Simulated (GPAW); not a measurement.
The system is TlCl.

```
Tl Cl
1.0
     0.00000    3.21955    3.21955
     3.21955    0.00000    3.21955
     3.21955    3.21955    0.00000
Tl Cl
1 1
Direct
  0.00000 0.00000 0.00000
  0.50000 0.50000 0.50000
```

The cell comes from a database or a generator and needn't be the stable form of this composition.

Base run:

- Program: GPAW 26.7.0
- Functional: PBE
- Potentials or basis: GPAW PAW data sets (gpaw-data 1.2.1)
- Cutoff: 600 eV
- Basis: pw
- k mesh: 7 × 7 × 7
- Occupations: gaussian, width 0.05 eV
- Spin: no spin polarisation

Its results: band gap on the k mesh 2.67 eV, direct; pressure 0.7 GPa.

Question: The run is repeated on the same cell with these changes: functional from PBE to LDA; potentials or basis from GPAW PAW data sets (gpaw-data 1.2.1) to the program's PAW data sets (release 1.2.1) made for this functional. What comes out?

Answer: Band gap on the k mesh 2.44 eV, direct; pressure -2.7 GPa.

Caveats: spin-orbit coupling is left out, which as a rule narrows the gap of such compounds by several tenths of an eV; an odd mesh through Γ misses points on the zone boundary, where band edges often lie.

Wall time of the runs with 2 atoms in the input: LDA single point, 6.6 s; PBE single point, 7 s. They ran on one thread of AMD EPYC 9R45 (Zen 5). The times give a sense of scale, and aren't a controlled comparison. The hosts were shared, so the times are rough.
